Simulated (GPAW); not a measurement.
The system is Zr.

```
Zr
1.0
     3.23200    0.00000    0.00000
    -1.61600    2.79899    0.00000
     0.00000    0.00000    5.14700
Zr
2
Cartesian
  1.6160 0.9330 3.8603
  0.0000 1.8660 1.2868
```

* Program: GPAW 26.7.0
* Task: relaxation of cell and atoms
* Functional: revPBE
* Potentials or basis: the program's PAW data sets (release 1.2.1) made for this functional
* Cutoff: 600 eV
* Basis: pw
* k mesh: 9 × 9 × 5
* Occupations: fermi-dirac, width 0.05 eV
* Spin: no spin polarisation

At the start: pressure 1.8 GPa; volume 23.28 Å³/atom.

Q: Where does the relaxation end?

A: Over 5 steps the energy falls by 3.2 meV/atom and the volume is 23.73 Å³/atom (+1.9 %); space group P6_3/mmc (No. 194, to 0.05 Å).

Step by step:
```csv
step,energy change (eV),largest force (eV/Å),pressure (GPa),volume (Å³)
1,0.0000,0.0000,1.81,46.56
2,-0.0029,0.0000,1.26,46.82
3,-0.0063,0.0000,-0.01,47.46
4,-0.0063,0.0000,-0.03,47.47
5,-0.0064,0.0000,-0.04,47.46
```

Final structure:
```xyz
2
Lattice="3.2464 0.0000 0.0000 -1.6232 2.8115 0.0000 0.0000 0.0000 5.2004" Properties=species:S:1:pos:R:3 pbc="T T T"
Zr    1.6232    0.9372    3.9003
Zr    0.0000    1.8743    1.3001
```

Caveat: the real-space grid changes only in steps as the cell moves.

Cost: the revPBE cell relaxation behind this (2 atoms in its input) took 2 min (wall time) on one thread of Arm Neoverse V1. The host was shared, so the time is rough.
